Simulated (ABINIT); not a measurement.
Crystal: CeSb.

```xyz
2
Lattice="4.0719 0.0000 0.0000 0.0000 4.0719 0.0000 0.0000 0.0000 3.3793" Properties=species:S:1:pos:R:3 pbc="T T T"
Ce    0.0000    0.0000    0.0000
Sb    2.0359    2.0359    1.6896
```

The cell comes from a database or a generator and needn't be the stable form of this composition.

Base run:

```yaml
Program: ABINIT 10.8.3 (patched build)
Functional: PBE
Potentials_or_basis: JTH PAW PBE v2.0
Cutoff: 544 eV
k_mesh: 7 × 7 × 8
Occupations: fermi-dirac, width 0.05 eV
Spin: collinear spin, ferromagnetic start
Starting_moments: "[1.0, 0.0] μB"
```

Its results: band gap on the k mesh none (metal or under the smearing width); pressure 0.0 GPa; net moment -0.05 μB per cell.

Task: The run is repeated on the same cell with these changes: moments at the start from [1.0, 0.0] to [2.5, 0.0]. What comes out?

Result: Band gap on the k mesh none (metal or under the smearing width); pressure 0.7 GPa; net moment 1.07 μB per cell; site moments Ce +0.89; Sb -0.03 μB.

Caveats: the magnetic or orbital state may not be the lowest; spin-orbit coupling is left out, which moves the levels of the heavy elements; without U or exact exchange the f levels are misplaced, which can close gaps and shift moments and volumes; small starting moments can end in a higher magnetic state in this program (some runs).

Timing: of two timed runs behind this (PBE single point; inputs of 2 atoms), the shorter took 4.4 min of wall time and the longer 8.4 min, on one thread of Arm Neoverse V2. Launch command: `abinit run.abi > log 2>&1`. The hosts were shared with other jobs.
